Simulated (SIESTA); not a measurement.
InAgSe2: single point with PBE

The system is InAgSe2.

```
CELL_PARAMETERS angstrom
-3.04500 3.04500 5.83500
3.04500 -3.04500 5.83500
3.04500 3.04500 -5.83500
ATOMIC_POSITIONS crystal
In 0.24866 0.74828 0.49844
In 0.50215 0.49981 0.99288
Ag 0.75161 0.24767 0.49720
Ag 0.00449 0.99791 0.00095
Se 0.13453 0.62347 0.99996
Se 0.86899 0.86565 0.49303
Se 0.62445 0.12366 0.99698
Se 0.37300 0.37005 0.50277
```

The cell isn't the ideal one: atoms moved at random, drawn with an rms of 0.05 Å.

```
Program             : SIESTA 5.4.2
Task                : single point
Functional          : PBE
Potentials or basis : PseudoDojo 0.4 standard (PBE files)
Basis               : DZP (energy shift 0.002 Ry; radii capped at 9.5 bohr)
Grid cutoff         : 800 Ry
Energy shift        : 0.002 Ry
k mesh              : 6 × 6 × 6
Occupations         : fermi-dirac, width 0.05 eV
Spin                : no spin polarisation
```

The pressure is 5.8 GPa. The largest force is 0.959 eV/Å and the band gap on the k mesh is 0.07 eV, direct.

Forces in eV/Å, atoms in the order of the input:
```
In  -0.135  0.006  0.038
In   0.034  0.409 -0.647
Ag   0.099  0.055 -0.050
Ag  -0.006 -0.145 -0.145
Se   0.143 -0.056 -0.462
Se   0.199  0.239  0.437
Se  -0.021 -0.093  0.023
Se  -0.313 -0.414  0.806
```

Stress tensor (GPa, compression positive):
```
 5.82  0.99 -0.30
 0.99  5.85  0.02
-0.30  0.02  5.60
```

Levels at points of the mesh, in eV from the valence-band top:
```tsv
k point	band 62	band 63	band 64	band 65	band 66	band 67
(0.00, 0.00, 0.00)	-0.20	-0.18	0.00	0.07	2.55	2.95
(0.50, 0.00, 0.00)	-1.30	-1.15	-0.49	2.07	2.82	3.47
(0.00, 0.50, 0.00)	-1.32	-1.14	-0.51	2.10	2.79	3.52
(0.50, 0.50, 0.00)	-0.93	-0.60	-0.51	1.42	1.68	3.60
(0.00, 0.00, 0.50)	-0.89	-0.55	-0.48	1.37	1.62	3.69
(0.50, 0.00, 0.50)	-1.30	-1.14	-0.50	2.08	2.78	3.53
(0.00, 0.50, 0.50)	-1.30	-1.11	-0.51	2.11	2.78	3.47
(0.50, 0.50, 0.50)	-1.29	-1.01	-0.94	2.23	2.51	2.57
```

It took 3.4 min on 1 thread of Arm Neoverse V1, on a shared host, peak memory 0.77 GiB.

Caveat: semicore shells carry a single zeta, which can move pressures by several GPa and volumes by a few percent; spin-orbit coupling is left out, which moves the levels of the heavy elements; the cell's inner coordinates are idealised or old, which leaves forces on the atoms; the basis of atomic orbitals isn't converged, which shifts pressures, moduli and gaps.
